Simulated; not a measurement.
An input and the part of its output that reports the observables at the nuclei.

The cell is a computed structure from the Materials Project (it need not be an observed phase), taken as it stands.

```yaml
crystal:
  lattice:
    - [2.8065369739, 1.6203548774, 7.0274790679]
    - [-2.8065369739, 1.6203548774, 7.0274790679]
    - [0.0, -3.2407097547, 7.0274790679]
  atoms:
    - { symbol: Ba, position: [0.208584, 0.208584, 0.208584] }
    - { symbol: Ba, position: [0.791416, 0.791416, 0.791416] }
    - { symbol: Sr, position: [0.0, 0.0, 0.0] }
    - { symbol: P, position: [0.403855, 0.403855, 0.403855] }
    - { symbol: P, position: [0.596145, 0.596145, 0.596145] }
    - { symbol: O, position: [0.732465, 0.276964, 0.276964] }
    - { symbol: O, position: [0.276964, 0.732465, 0.276964] }
    - { symbol: O, position: [0.276964, 0.276964, 0.732465] }
    - { symbol: O, position: [0.267535, 0.723036, 0.723036] }
    - { symbol: O, position: [0.723036, 0.267535, 0.723036] }
    - { symbol: O, position: [0.723036, 0.723036, 0.267535] }
    - { symbol: O, position: [0.330734, 0.330734, 0.330734] }
    - { symbol: O, position: [0.669266, 0.669266, 0.669266] }
kpoints:
  mp_grid: { grid: [5, 5, 5] }
scf:
  occupations: { method: fermi_dirac, width: 0.02 }
hamiltonian:
  xc: r2scan
  pseudopotentials: { kind: paw }
output:
  forces: true
  stress: true
  populations: true
  efg:
    quadrupole_moments_barn: { Ba: 0.236, Sr: 0.305, O: -0.02558 }
    contact_densities: true
```

```sh
dft run input.yaml --threads 1 --pin off --max-ram 2560MiB --backend cpu --events-out ev --progress --plain --runs-dir out
```

Of the output, the block on the nuclei alone is shown; the set-up, the SCF iterations, energies, forces and stress are cut. One atom of each set with nearly equal values is shown.

```
--- PAW observables at the nuclei: V_zz in 10²¹ V/m², potentials from the cell's mean, atoms counted from 1 ---
  atom   1  Ba V_zz =    -4.302871   η = 0.0000   by run symmetry: allowed   C_q = -24.5541 MHz
            electrostatic potential = -9622.610801 V   contact ρ = 2064264.415001 e/Å³
  atom   3  Sr V_zz =    -7.833059   η = 0.0000   by run symmetry: allowed   C_q = -57.7678 MHz
            electrostatic potential = -5509.598959 V   contact ρ = 400753.650164 e/Å³
  atom   4  P  V_zz =    -0.949609   η = 0.0000   by run symmetry: allowed
            electrostatic potential = -1492.246189 V   contact ρ = 15982.811905 e/Å³
  atom   6  O  V_zz =    +8.263037   η = 0.1824   by run symmetry: allowed   C_q = -5.1109 MHz
            electrostatic potential = -624.396352 V   contact ρ = 2151.521850 e/Å³
  atom  12  O  V_zz =    +8.244690   η = 0.0000   by run symmetry: allowed   C_q = -5.0995 MHz
            electrostatic potential = -624.806316 V   contact ρ = 2151.679781 e/Å³
```

The run took 26 s of wall time (27 s of CPU time) and 1.6 GiB at its peak, on 1 thread of Intel Xeon 6975P-C (Granite Rapids) (x86_64; 2 cores open to the job, memory cap 2.5 GiB, no GPU), a shared host with a load of 0.4 a core.

At this cell the principal stresses reach 5 GPa in size with r2SCAN, which can matter for small gradients. The largest force is 0.5 eV/Å, so the atoms aren't at the calculated equilibrium and relaxing them would move these values. Without spin–orbit coupling (the program notes it for Ba and Sr) the gradients can shift by some per cent, and by up to a factor of two, as the program warns.
